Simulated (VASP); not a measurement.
Runs of VASP 6.6.1 on ZnNi. Symmetry: Pm-3m, No. 221, cubic system. Conventional cell: a = 2.908 Å, b = 2.908 Å, c = 2.908 Å, α = 90.00°, β = 90.00°, γ = 90.00°. Zn (site symmetry m-3m) has 8 Ni at 2.52 Å as nearest neighbours. Ni (site symmetry m-3m) has 8 Zn at 2.52 Å as nearest neighbours. 

```tsv
task	level	potentials or basis	spin	U	fixed moment (μB)	cell	k mesh	cutoff (eV)	smearing	k mesh for the DOS	pressure (GPa)	moment (μB)
relaxation of cell and atoms	PBEsol+D4+U	VASP PAW PBE potentials, release 54 (Zn, Ni)	collinear, ferromagnetic start	Ni d U = 6.2 eV	0	relaxed	9 × 9 × 9	600	fermi-dirac 0.1 eV	-	0.0	0.00
phonons	PBE+D4+U	VASP PAW PBE potentials, release 64 (Zn, Ni)	collinear, zero start	Ni d U = 6.2 eV	-	relaxed	7 × 7 × 7	600	fermi-dirac 0.02 eV	-	-	0.00
density of states	PBEsol+U	VASP PAW PBE potentials, release 64 (Zn_GW, Ni_GW)	collinear, ferromagnetic start	Ni d U = 5 eV	-	as given	9 × 9 × 9	550	methfessel-paxton 0.1 eV	14 × 14 × 14	-	(a)
single point	LDA	VASP PAW LDA potentials, release 64 (Zn, Ni)	collinear, ferromagnetic start	-	-	as given	9 × 9 × 9	500	gaussian 0.1 eV	-	-14.9	0.00
```

Q: Fill in the values left out.

A: (a) 0.22.

Caveats: the U is typed as a test and isn't derived for this compound (some runs); the PAW data sets were made with another functional, which shifts forces and pressure a little (some runs); the total moment is fixed, so each spin has its own Fermi level (some runs); tetrahedron occupations give inexact forces and stress in metals (some runs).

Timing: 4 timed runs behind this took 68 s to 9.1 min of wall time each, on one MPI rank of AMD EPYC 7R43 (Zen 3). For example: LDA single point (2 atoms), 68 s; PBEsol+D4+U cell relaxation (2 atoms), 3.2 min; PBE+D4+U phonon run, 9.1 min. Launch command of the longest: `mpirun -np 1 vasp_std > vasp.out`. The times give a sense of scale, and aren't a controlled comparison. The hosts were shared, so the times are rough.
